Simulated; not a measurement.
The system is ZrPbO3.

```xyz
5
Lattice="4.2089 0.0000 0.0000 0.0000 4.2089 0.0000 0.0000 0.0000 4.2089" Properties=species:S:1:pos:R:3 pbc="T T T"
Pb    2.1045    2.1045    2.1045
Zr    0.0000    0.0000    0.0000
O     0.0000    2.1045    0.0000
O     0.0000    0.0000    2.1045
O     2.1045    0.0000    0.0000
```

The cell is a database's computed one.

```yaml
Program: an electronic-structure code
Task: relaxation of cell and atoms
Functional: PBEsol
Dispersion: D4
Potentials_or_basis: built-in PAW
Cutoff: "420 eV (not typed: the program's choice for these potentials)"
k_mesh: 6 × 6 × 6
Occupations: fermi-dirac, width 0.05 eV
Spin: no spin polarisation
```

At the start: volume 14.91 Å³/atom.

How do energy, volume and symmetry change on relaxing?

It ends after 7 steps and the volume is 14.07 Å³/atom (-5.6 %); space group Pm-3m (No. 221, to 0.05 Å).

Step by step:
```tsv
step	energy change (eV)	largest force (eV/Å)	volume (Å³)
1	0.0000	0.0000	74.56
2	-0.1224	0.0000	69.27
3	-0.1279	0.0000	70.73
4	-0.1294	0.0000	70.46
5	-0.1190	0.0000	70.46
6	-0.1195	0.0000	70.35
7	-0.1193	0.0000	70.35
```

Final structure:
```
CELL_PARAMETERS angstrom
4.12813 0.00000 0.00000
0.00000 4.12813 0.00000
0.00000 0.00000 4.12813
ATOMIC_POSITIONS crystal
Pb 0.50000 0.50000 0.50000
Zr 0.00000 0.00000 0.00000
O 0.00000 0.50000 0.00000
O 0.00000 0.00000 0.50000
O 0.50000 0.00000 0.00000
```

Caveat: the plane-wave basis is chosen anew once the cell has moved, so the energies of steps on either side of that aren't comparable; the pressure holds a Pulay correction of +0.6 GPa for the finite cutoff; the PAW data sets come from PBE, with cores solved anew for the run's functional, which leaves a small shift of forces and pressure.

Time and hardware: a run of the PBEsol+D4 cell relaxation behind this (5 atoms in its input) took 18 s on one thread of Intel Xeon at 2.3 GHz, with a peak memory of 0.41 GiB. Command: `dft run input.yaml --threads 1 --pin off --max-ram 3584MiB --backend cpu --events-out ev --progress --plain --runs-dir out`. The host was shared, and the program was a development build.
